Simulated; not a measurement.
Exact exchange in WN2: computed gaps and pressures at one geometry

```yaml
crystal:
  lattice:
    - [2.91447, 0.00000, 0.00000]
    - [-1.45724, 2.52401, 0.00000]
    - [0.00000, 0.00000, 3.90629]
  atoms:
    - { symbol: N, position: [0.00000, 0.00000, 0.81857] }
    - { symbol: N, position: [0.00000, 0.00000, 0.18143] }
    - { symbol: W, position: [0.66667, 0.33333, 0.50000] }
```

All runs: unnamed code, plane waves and PAW, scalar-relativistic (no spin–orbit coupling), 6×6×4 k-mesh, Gaussian smearing of 0.05 eV, no spin polarisation. Semilocal reference PBE: gap 1.28 eV, pressure 3.2 GPa. The hybrids carry no U.

What gap and pressure does HSE06-type hybrid with a screening parameter of 0.1 Å⁻¹ give at this geometry?

Gap 1.94 eV, pressure -9.0 GPa.

And the other functionals?


```
                                                    functional      gap  pressure (GPa)  stress xx / yy / zz (GPa)  cutoff (eV)  core-seconds
       HSE06-type hybrid with a screening parameter of 0.4 Å⁻¹  1.46 eV            -6.9        -5.2 / -5.2 / -10.1          420            29
PBE0-type hybrid with an exact-exchange fraction taken as 1/ε∞  1.58 eV            -0.2           0.3 / 0.3 / -1.2          420           110
      HSE06-type hybrid with an exact-exchange fraction of 0.2  1.60 eV            -6.2         -4.9 / -4.9 / -8.9          420            28
       PBE0-type hybrid with an exact-exchange fraction of 0.1  1.70 eV            -1.5         -0.8 / -0.8 / -2.9          420            27
       HSE06-type hybrid with a screening parameter of 0.1 Å⁻¹  1.94 eV            -9.0        -7.3 / -7.3 / -12.2          420            29
                                                  Hartree-Fock  5.24 eV            -9.0        -3.7 / -3.7 / -19.4          420            40
                                                       LC-wPBE  5.30 eV           -15.3      -14.6 / -14.6 / -16.8          420            39
```

In the PBE0 form the gap grows almost linearly with the exact-exchange fraction, by 0.41 eV for each tenth. The dielectric-dependent PBE0 form takes the fraction 0.072 = 1/ε∞, that is ε∞ = 13.8. On shared hosts the hybrid runs at the reference's cutoff took roughly 14 to 57 times the core time of the semilocal one on the same mesh, with some more bands.

Caveats: at least one run has a pressure over 8 GPa or diagonal stresses over 5 GPa apart; core times come from shared hosts and scatter; functionals with much or all of the long-range exchange (Hartree–Fock, LC-wPBE, CAM-B3LYP) overshoot the gaps of most solids, bar the widest; gaps are read on a coarse mesh; stress loosely converged; the structure was taken from the Materials Project database, whose cells are computed, and wasn't matched to a measured crystal.

The gap depends on the range of exact exchange as well as its amount: a PBE0 fraction of 0.1 opens it further than an HSE06-type fraction of 0.2, because the unscreened tail also separates filled from empty states. The paired nitrogens and trigonal-prismatic tungsten suggest a pernitride of W(IV), with a d² configuration. The gap then probably lies between a filled d<sub>z²</sub>-like band and empty d states, both mixed with nitrogen p, and nonlocal exchange pushes these apart. The large ε∞ means strong electronic screening, which favours the moderate gap of the dielectric-dependent hybrid over the Hartree–Fock value.

Pressure follows a different order: Hartree–Fock and the hybrid with the weakest screening both give -9.0 GPa despite very different gaps. A wider gap is therefore no measure of the pull towards a smaller cell. In every listed hybrid or Hartree–Fock run, that pull is strongest along the N–N axis. How far relaxation with each functional would shift its gap remains open.

Hardware for the timed runs behind this: 4 threads of Arm Neoverse V1. The machines were shared with other jobs. The program was a development build.
